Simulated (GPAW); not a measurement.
Runs of GPAW 26.7.0 on V. Symmetry: Im-3m, No. 229, cubic system. Conventional cell: a = 3.029 Å, b = 3.029 Å, c = 3.029 Å, α = 90.00°, β = 90.00°, γ = 90.00°. Around V (site symmetry m-3m) lie 8 V at 2.62 Å. 

```tsv
task	level	potentials or basis	cell	k mesh	cutoff (eV)	smearing	maxiter	optimizer	fmax	max steps	convergence	gap on the mesh (eV)	pressure (GPa)	moment (μB)	V0 of scaled cells (Å³/atom)	relaxed volume (Å³/atom)	B0 (GPa)
hyperfine couplings	LDA	PAW data sets generated in the run's folder for this functional, pw	as given	12 × 12 × 12	600	fermi-dirac 0.05 eV	150	-	-	-	-	none	-17.1	0.00	-	-	-
relaxation of cell and atoms	PBE+D3(BJ)	GPAW PAW data sets (gpaw-data 1.2.1), pw	relaxed	12 × 12 × 12	600	fermi-dirac 0.05 eV	150	FIRE	0.01 eV/Å	100	density=1e-05 forces=0.0001	none	0.0	0.00	-	12.93	-
hyperfine couplings	PBEsol	PAW data sets generated in the run's folder for this functional, pw	as given	12 × 12 × 12	600	fermi-dirac 0.05 eV	150	-	-	-	-	none	-10.7	0.00	-	-	-
equation of state	RPBE	the program's PAW data sets (release 1.2.1) made for this functional, pw	as given	10 × 10 × 10	600	fermi-dirac 0.05 eV	150	-	-	-	-	-	-	-	13.97	-	(b)
band structure	BP86	PAW data sets generated in the run's folder for this functional, pw	as given	10 × 10 × 10	600	fermi-dirac 0.05 eV	150	-	-	-	-	-	(a)	0.00	-	-	-
single point	LDA	PAW data sets generated in the run's folder for this functional, pw	as given	10 × 10 × 10	500	fermi-dirac 0.05 eV	120	-	-	-	default	none	-16.5	0.00	-	-	-
band structure	revPBE	the program's PAW data sets (release 1.2.1) made for this functional, pw	as given	12 × 12 × 12	600	fermi-dirac 0.05 eV	150	-	-	-	-	-	-0.9	0.00	-	-	-
equation of state	RPBE+D3	the program's PAW data sets (release 1.2.1) made for this functional, pw	as given	10 × 10 × 10	600	fermi-dirac 0.05 eV	150	-	-	-	-	-	-	-	13.12	-	193
band structure	LDA	PAW data sets generated in the run's folder for this functional, pw	as given	10 × 10 × 10	600	fermi-dirac 0.05 eV	150	-	-	-	-	-	-16.4	0.00	-	-	-
single point	PBE	GPAW PAW data sets (gpaw-data 1.2.1), pw	as given	12 × 12 × 12	600	gaussian 0.02 eV	150	-	-	-	-	none	-4.2	0.11	-	-	-
relaxation of cell and atoms	PBEsol+D4	PAW data sets generated in the run's folder for this functional, pw	relaxed	12 × 12 × 12	600	fermi-dirac 0.05 eV	150	BFGS	0.05 eV/Å	100	density=1e-05 forces=0.0001	none	0.3	0.00	-	12.88	-
single point	PBE	GPAW PAW data sets (gpaw-data 1.2.1), pw	as given	12 × 12 × 12	600	gaussian 0.013 eV	150	-	-	-	-	none	-4.2	0.10	-	-	-
```

Alike in all rows: spin collinear, ferromagnetic start.

Task: Estimate the missing entries.

Result: (a) -4.6; (b) 175.

Caveats: so large a pressure means that the cell lies far from this level's equilibrium, or that cutoff or potentials fall short (some runs); the dipolar part lacks the spin inside other atoms' spheres (some runs); each step starts from the last one's moments, so a moment once lost doesn't come back (some runs); the real-space grid changes only in steps as the cell moves (some runs); pairwise dispersion overbinds metals, which lowers pressure and volume (some runs); the cutoff is short for stress and forces, so pressures can be off by a GPa or more (some runs).

A k mesh can miss the band edges.

A gap of «none» marks a metal or a gap under the smearing width.

Not every run made on this cell is shown here.

Cost: 12 timed runs behind this took 13 s to 1.7 min of wall time each (median 30 s), on one thread of various Arm Neoverse and Intel Xeon processors. Among them: LDA single point, 13 s; BP86 band structure, 25 s; revPBE band structure, 27 s; PBEsol+D4 cell relaxation, 47 s; PBE+D3(BJ) cell relaxation, 80 s; RPBE equation of state, 1.7 min. Each time covers all that its run computed. The hosts were shared with other jobs, which can slow a run.
